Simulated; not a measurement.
Crystal: I.

```
I
1.0
     3.63503   -2.39502    0.00000
     3.63503    2.39502    0.00000
     0.00000    0.00000    9.79344
I
4
Direct
  0.64930 0.35070 0.38440
  0.14930 0.85070 0.11560
  0.35070 0.64930 0.61560
  0.85070 0.14930 0.88440
```

Base run:

- Program: an electronic-structure code
- Functional: PBEsol
- Potentials or basis: all-electron LAPW, scalar-relativistic
- Cutoff: 253 eV (chosen from the basis error)
- Basis error allowed: 0.002 eV/atom
- k mesh: 7 × 7 × 3
- Occupations: fermi-dirac, width 0.05 eV
- Spin: no spin polarisation

Its results: band gap on the k mesh 1.29 eV, indirect (least direct gap 1.38 eV); pressure 0.1 GPa; largest force 0.759 eV/Å.

**Question.** After a change of settings the same cell gave: band gap on the k mesh 1.34 eV, indirect (least direct gap 1.43 eV); pressure 1.8 GPa; largest force 0.854 eV/Å. Which change was it?
A. functional from PBEsol to LDA
B. functional from PBEsol to r2SCAN
C. functional from PBEsol to PBE

**Answer.** C.

PBE binds less tightly than PBEsol, so the same cell stands under more pressure.

Caveats: spin-orbit coupling is left out, which moves the levels of the heavy elements.

Wall-clock times with 4 atoms in the input: LDA band structure, 37 s; PBE band structure, 38 s; PBEsol band structure, 38 s; r2SCAN band structure, 41 s. They ran on 2 threads of Intel Xeon Platinum 8259CL (Skylake/Cascade Lake). Each time covers all that its run computed. The hosts were shared with other jobs. The program was a development build.
